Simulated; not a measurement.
**Sensitivity of the gradients in BaCa₂MgSi₂O₈ to the input**

Cell: a computed structure from the Materials Project (it need not be an observed phase), atoms as given.

Space group P-3m1 (No. 164); a = 5.4981, c = 6.8558 Å, γ = 120.00°.

| site | Wyckoff | site symmetry | x | y | z |
| --- | --- | --- | --- | --- | --- |
| Ba | 1a | -3m. | 0.0000 | 0.0000 | 0.0000 |
| Ca | 2d | 3m. | 0.3333 | 0.6667 | 0.6591 |
| Mg | 1b | -3m. | 0.0000 | 0.0000 | 0.5000 |
| Si | 2d | 3m. | 0.3333 | 0.6667 | 0.2239 |
| O7 | 6i | .m. | 0.1753 | 0.8247 | 0.3232 |
| O13 | 2d | 3m. | 0.3333 | 0.6667 | 0.9872 |

One atom of each set is listed.

Reference run. Computed with an electronic-structure code: DFT, PBE, plane waves and PAW, scalar-relativistic, 420 eV cutoff, Γ-centred 5×5×4 k-points, Fermi–Dirac smearing 0.02 eV.

Q: The input is changed as follows: `total_charge`: not typed → -1; `scf.algorithm`: not typed → density_mixing. What happens to V_zz (10²¹ V/m²) and η?

A: 

```json
{"site": "Ba", "V_zz reference": "-14.10", "η reference": "0.00", "V_zz changed": "-14.17", "η changed": "0.00"}
{"site": "Ca", "V_zz reference": "-3.09", "η reference": "0.00", "V_zz changed": "-3.12", "η changed": "0.00"}
{"site": "Mg", "V_zz reference": "-0.010", "η reference": "0.00", "V_zz changed": "0.076", "η changed": "0.00"}
{"site": "Si", "V_zz reference": "-2.39", "η reference": "0.00", "V_zz changed": "-2.44", "η changed": "0.00"}
{"site": "O7", "V_zz reference": "4.01", "η reference": "0.33", "V_zz changed": "4.20", "η changed": "0.27"}
{"site": "O13", "V_zz reference": "4.83", "η reference": "0.00", "V_zz changed": "4.62", "η changed": "0.00"}
```

The largest change of V_zz is on O13, from 4.83 to 4.62. In per cent, |V_zz| changes by +1 on Ba, +1 on Ca, +2 on Si, -4 to +5 on O (all sites that start above 2). The changed cell holds a charge of -1 on a uniform background, so it isn't the neutral crystal. It has an odd number of electrons and no spin polarisation, so the extra carrier is shared by both spins and spread out, where a real one carries spin and can localise. The gap no longer holds the Fermi energy in the changed run, so its gradients also hang on the k-mesh and the smearing. SCF iterations: 7 and 8.

On the reference run: Without spin–orbit coupling (the program notes it for Ba) the gradients can shift by some per cent, and by up to a factor of two, as the program warns.

Cost: of two timed runs behind this (inputs of 14 atoms), the shorter took 13 s of wall time and the longer 14 s, on one thread of Intel Xeon 6975P-C (Granite Rapids). Launch command: `dft run input.yaml --threads 1 --pin off --max-ram 2560MiB --backend cpu --events-out ev --progress --plain --runs-dir out`. The hosts were shared with other jobs. The program was a development build.
